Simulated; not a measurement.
Structure: a 2-atom cell of TlCl (Fm-3m) from a materials database, at its r2SCAN+rVV10 minimum. Space group Fm-3m (No. 225), cubic; a = 6.360 Å in the conventional setting, 32.16 Å³ an atom. Around Tl lie 6 Cl at 3.18 Å; around Cl lie 6 Tl at 3.18 Å.

5 runs of the program on this cell differ in the functional (and in the settings that go with it). Levels are in eV from each run's valence top; v1 is the last filled band, c1 the first empty one.

Run A, mean stress +1.6 GPa (compression positive):

| point | v2 | v1 | c1 | c2 |
| --- | --- | --- | --- | --- |
| Γ | -2.48 | -2.48 | 8.62 | 8.62 |
| X | -2.99 | -2.99 | 6.45 | 7.70 |
| U | -2.72 | -1.62 | 5.70 | 6.39 |

Run B, mean stress +0.9 GPa (compression positive):

| point | v2 | v1 | c1 | c2 |
| --- | --- | --- | --- | --- |
| Γ | -2.17 | -2.17 | 7.47 | 7.47 |
| X | -2.64 | -2.64 | 5.34 | 6.60 |
| U | -2.39 | -1.48 | 4.67 | 5.28 |

Run C, mean stress +1.8 GPa (compression positive):

| point | v2 | v1 | c1 | c2 |
| --- | --- | --- | --- | --- |
| Γ | -2.04 | -2.04 | 6.99 | 6.99 |
| X | -2.52 | -2.52 | 5.01 | 6.29 |
| U | -2.27 | -1.45 | 4.33 | 4.97 |

Run D, mean stress -1.9 GPa (compression positive):

| point | v2 | v1 | c1 | c2 |
| --- | --- | --- | --- | --- |
| Γ | -2.00 | -2.00 | 6.83 | 6.83 |
| X | -2.51 | -2.51 | 4.84 | 6.09 |
| U | -2.25 | -1.47 | 4.13 | 4.79 |

Run E, mean stress +1.6 GPa (compression positive):

| point | v2 | v1 | c1 | c2 |
| --- | --- | --- | --- | --- |
| Γ | -2.48 | -2.48 | 8.07 | 8.07 |
| X | -2.98 | -2.98 | 5.89 | 7.16 |
| U | -2.71 | -1.60 | 5.16 | 5.84 |

Question: Match the runs to LDA, PBE, r2SCAN, HSE06, DDH-PBE0.

Answer: A is DDH-PBE0, B is r2SCAN, C is PBE, D is LDA, E is HSE06. In order of the gap: LDA 2.04, PBE 2.28, r2SCAN 2.58, HSE06 3.01, DDH-PBE0 3.54 eV.

The values are computed, spin-unpolarised, and not measurements.

Spin-orbit coupling is left out; in compounds of Pb, Bi, Tl or Hg it can lower a gap by up to about 1 eV, split its edges or invert the bands.

The program warns that its thresholds are loose for a hybrid's stress.

The meshes of the hybrids are coarse, so their gaps aren't converged to the digits shown.

Timing: 8 timed runs behind this (inputs of 2 atoms) took 0.94 to 50 s of wall time each (median 5.8 s), on 2 threads of Intel Xeon Platinum 8488C (Sapphire Rapids). For example: LDA single point, 0.94 s; PBE band structure, 1.2 s; r2SCAN single point, 2.1 s; r2SCAN+rVV10 relaxation, 12 s; HSE06 single point, 49 s. Launch command: `dft run input.yaml --threads 2 --pin off --max-ram 2211MiB --backend cpu --events-out ev --progress --plain --runs-dir out`. This isn't a like-for-like benchmark. The hosts were shared with other jobs. The program was a development build.
